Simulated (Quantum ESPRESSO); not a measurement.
A calculation with Quantum ESPRESSO 7.5 of CrB2 (ASE script, structure typed inline):

The input run.py:

```python
import numpy as np
from ase.calculators.espresso import Espresso, EspressoProfile
from ase import Atoms

atoms = Atoms(['Cr', 'B', 'B'],
              cell=[[2.97, 0.0, 0.0], [-1.485, 2.5720954492, 0.0], [0.0, 0.0, 3.07]],
              scaled_positions=[[0.0, 0.0, 0.0], [0.6666666667, 0.3333333333, 0.5], [0.3333333333, 0.6666666667, 0.5]],
              pbc=True)
atoms.set_initial_magnetic_moments([3.0, 0.0, 0.0])

input_data = {
    'control': {'calculation': 'scf', 'prefix': 'pwscf', 'outdir': './tmp', 'tprnfor': True, 'tstress': True, 'disk_io': 'nowf'},
    'system': {'ecutwfc': 45.0, 'ecutrho': 360.0, 'nbnd': 19, 'occupations': 'smearing', 'smearing': 'fd', 'degauss': 0.00367493, 'nspin': 2},
    'electrons': {'conv_thr': 6e-10, 'electron_maxstep': 120, 'mixing_beta': 0.3},
}
pseudopotentials = {'Cr': 'cr_pbesol_v1.5.uspp.F.UPF', 'B': 'b_pbesol_v1.4.uspp.F.UPF'}
profile = EspressoProfile(command='mpirun -n 2 pw.x -nk 2', pseudo_dir='pseudo')
dft = Espresso(profile=profile, input_data=input_data, pseudopotentials=pseudopotentials, kpts=(10, 10, 9), koffset=(0, 0, 0))
atoms.calc = dft

print(f'energy {atoms.get_potential_energy():.8f} eV')
print('forces (eV/A)')
print(np.round(atoms.get_forces(), 6))
print('stress (eV/A^3, Voigt)')
print(np.round(atoms.get_stress(), 8))
print(f'Fermi level {dft.get_fermi_level():.4f} eV')
```

Potentials or basis: GBRV 1.5 PBEsol.

Run with:

```bash
$ OMP_NUM_THREADS=1 python run.py
```

Problem. Write the same calculation in another form: native input, structure typed inline.

Solution. As run:

The input pw.in:

```
&CONTROL
  calculation = 'scf'
  prefix = 'pwscf'
  outdir = './tmp'
  pseudo_dir = './pseudo'
  tprnfor = .true.
  tstress = .true.
  disk_io = 'low'
/
&SYSTEM
  ibrav = 0
  celldm(1) = 8
  nat = 3
  ntyp = 2
  ecutwfc = 45
  ecutrho = 360
  nbnd = 19
  occupations = 'smearing'
  smearing = 'fd'
  degauss = 0.00367493
  nspin = 2
  starting_magnetization(1) = 0.2143
  starting_magnetization(2) = 0
/
&ELECTRONS
  conv_thr = 6d-10
  electron_maxstep = 120
  mixing_beta = 0.3
/
ATOMIC_SPECIES
Cr    51.9961 cr_pbesol_v1.5.uspp.F.UPF
B     10.8100 b_pbesol_v1.4.uspp.F.UPF
CELL_PARAMETERS alat
  0.7015608237673   0.0000000000000   0.0000000000000
 -0.3507804118837   0.6075694956730   0.0000000000000
  0.0000000000000   0.0000000000000   0.7251824003251
ATOMIC_POSITIONS crystal
Cr     0.0000000000    0.0000000000    0.0000000000
B      0.6666666667    0.3333333333    0.5000000000
B      0.3333333333    0.6666666667    0.5000000000
K_POINTS automatic
10 10 9 0 0 0
```

File pp_density.in:

```
&INPUTPP
  prefix = 'pwscf'
  outdir = './tmp'
  filplot = 'density.dat'
  plot_num = 0
/
&PLOT
  nfile = 1
  filepp(1) = 'density.dat'
  iflag = 3
  output_format = 6
  fileout = 'density.cube'
/
```

The input pp_potential.in:

```
&INPUTPP
  prefix = 'pwscf'
  outdir = './tmp'
  filplot = 'potential.dat'
  plot_num = 11
/
&PLOT
  nfile = 1
  filepp(1) = 'potential.dat'
  iflag = 3
  output_format = 6
  fileout = 'potential.cube'
/
```

pp_spin.in

```
&INPUTPP
  prefix = 'pwscf'
  outdir = './tmp'
  filplot = 'spin.dat'
  plot_num = 6
/
&PLOT
  nfile = 1
  filepp(1) = 'spin.dat'
  iflag = 3
  output_format = 6
  fileout = 'spin.cube'
/
```

Potentials or basis: GBRV 1.5 PBEsol.

Launch:

```bash
$ OMP_NUM_THREADS=1 mpirun -n 2 pw.x -nk 2 -in pw.in > pw.out
$ OMP_NUM_THREADS=1 mpirun -n 1 pp.x -in pp_density.in > pp_density.out
$ OMP_NUM_THREADS=1 mpirun -n 1 pp.x -in pp_potential.in > pp_potential.out
$ OMP_NUM_THREADS=1 mpirun -n 1 pp.x -in pp_spin.in > pp_spin.out
```

Both were run:

|  | ASE script, structure typed inline | native input, structure typed inline |
| --- | --- | --- |
| Pressure | -10.7 GPa | -10.7 GPa |
| Band gap on the k mesh | none (metal or under the smearing width) | none (metal or under the smearing width) |
| Net moment | 1.23 μB per cell | 1.23 μB per cell |
| Absolute moment | 1.32 μB per cell | 1.32 μB per cell |
| Site moments | Cr +1.16; B -0.01 μB | Cr +1.16; B -0.01 μB |
| Valence electrons inside the program's atomic spheres | Cr 11.81; B 1.33 | Cr 11.81; B 1.33 |

Keys that steer only the numerical path or the files written may differ.

Caveat: a cell with one magnetic atom can't hold antiferromagnetic order, which such compounds often take.

Of two timed runs behind this (PBEsol single point; inputs of 3 atoms), the shorter took 21 s of wall time and the longer 24 s, on 2 MPI ranks of Arm Neoverse V2. The hosts were shared with other jobs, which can slow a run.
